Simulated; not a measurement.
Input and command of a plane-wave DFT calculation:

```yaml
crystal:
  lattice:
    - [3.80285, 0.0, 0.0]
    - [0.0, 3.80285, 0.0]
    - [0.0, 0.0, 3.902925]
  atoms:
    - { symbol: Sr, position: [0.5, 0.5, 0.5] }
    - { symbol: Cd, position: [0.0, 0.0, 0.0] }
basis:
  ecutwfc: 420
kpoints:
  mp_grid: { grid: [12, 12, 12] }
hamiltonian:
  xc: pbesol
scf:
  occupations: { method: gaussian, width: 0.15 }
output:
  forces: true
  stress: true
  eigenvalues: true
```

```bash
dft run input.yaml --threads 1 --pin off --max-ram 2560MiB --backend cpu --events-out ev --progress --plain --runs-dir out
```

Processor: Arm Neoverse V1, 1 thread, on a host shared with other jobs.

Question: Estimate time, memory and problem size.

Answer: About 9.5 s on 1 thread of Arm Neoverse V1, with other jobs on the host, peak memory 0.42 GiB. It solves 19 bands at 196 k points (the mesh reduced by symmetry) with about 1093 plane waves, in 6 SCF iterations.
